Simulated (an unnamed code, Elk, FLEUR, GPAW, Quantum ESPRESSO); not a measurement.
**WC: programs and potentials compared**

```
W C
1.0
     0.00000    2.19268    2.19268
     2.19268    0.00000    2.19268
     2.19268    2.19268    0.00000
W C
1 1
Direct
  0.00000 0.00000 0.00000
  0.50000 0.50000 0.50000
```

The cell is a database's computed one, not the measured one.

Alike in all runs: task equation of state; functional LDA; k mesh 10 × 10 × 10; occupations fermi-dirac, width 0.05 eV; no spin polarisation; no spin-orbit coupling. LDA stands for any of its common fits.

```
                                                    program and potentials  plane-wave cutoff (eV)  notes  equilibrium volume (Å³/atom)  bulk modulus (GPa)
                                     Elk, all-electron APW+lo, large basis                       -      -                         10.09               404.1
                                            Quantum ESPRESSO, GBRV 1.5 LDA                     762      -                         10.12               405.7
GPAW, the program's PAW data sets (release 1.2.1) made for this functional                     800      -                         10.05               406.6
                                                FLEUR, all-electron, FLAPW                       -      -                         10.09               405.5
                           unnamed, all-electron LAPW, scalar-relativistic                       -      -                         10.09               404.3
```

The equilibrium volume spans 10.05 (GPAW, the program's PAW data sets (release 1.2.1) made for this functional) to 10.12 Å³/atom (Quantum ESPRESSO, GBRV 1.5 LDA), with all-electron results at 10.09. The bulk modulus spans 404.1 (Elk, all-electron APW+lo, large basis) to 406.6 GPa (GPAW, the program's PAW data sets (release 1.2.1) made for this functional), with all-electron results at 404.1 to 405.5.

The functional is the same throughout but for its coding, so the spread measures potentials, basis and numerics; runs on potential files found faulty are left out.

Wall time with 2 atoms in the input: LDA equation of state in the unnamed code, 2.3 min on one thread. Time covers all that its run computed. The hosts were shared, so the times are rough. The unnamed code was a development build. The version of Quantum ESPRESSO was 7.5.
